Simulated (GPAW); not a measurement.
TiSe2:

```
Se Ti
1.0
     3.53600    0.00000    0.00000
    -1.76800    3.06227    0.00000
     0.00000    0.00000    6.00400
Se Ti
2 1
Direct
  0.66667 0.33333 0.74480
  0.33333 0.66667 0.25520
  0.00000 0.00000 0.00000
```

Program: GPAW 26.7.0. Alike in all runs: cell as given; smearing fermi-dirac 0.05 eV. Hardware: 1 thread of Arm Neoverse V2, on a shared host.

**Question.** Order these runs on this cell by their wall time, lowest first.
A. task single point; level PBE; potentials or basis GPAW PAW data sets (gpaw-data 1.2.1), pw; spin off; k mesh 7 × 7 × 4; cutoff (eV) 450; maxiter 80
B. task band structure; level LDA; potentials or basis PAW data sets generated in the run's folder for this functional, pw; spin off; k mesh 6 × 6 × 3; cutoff (eV) 600; maxiter 150; band path GMKGALHA,LM,KH; band points 80
C. task band structure; level TASK; potentials or basis GPAW PAW data sets (gpaw-data 1.2.1), pw; spin SOC, no magnetisation; k mesh 6 × 6 × 3; cutoff (eV) 600; maxiter 150; band path GMKGALHA,LM,KH; band points 60; spin axis theta (degrees) 90; spin axis phi (degrees) 45

**Answer.** A (17 s), B (53 s), C (130 s).

Caveats: spin-orbit coupling was added after a scalar SCF, so levels and gaps hold it while energy, forces, pressure and moments don't (some runs).
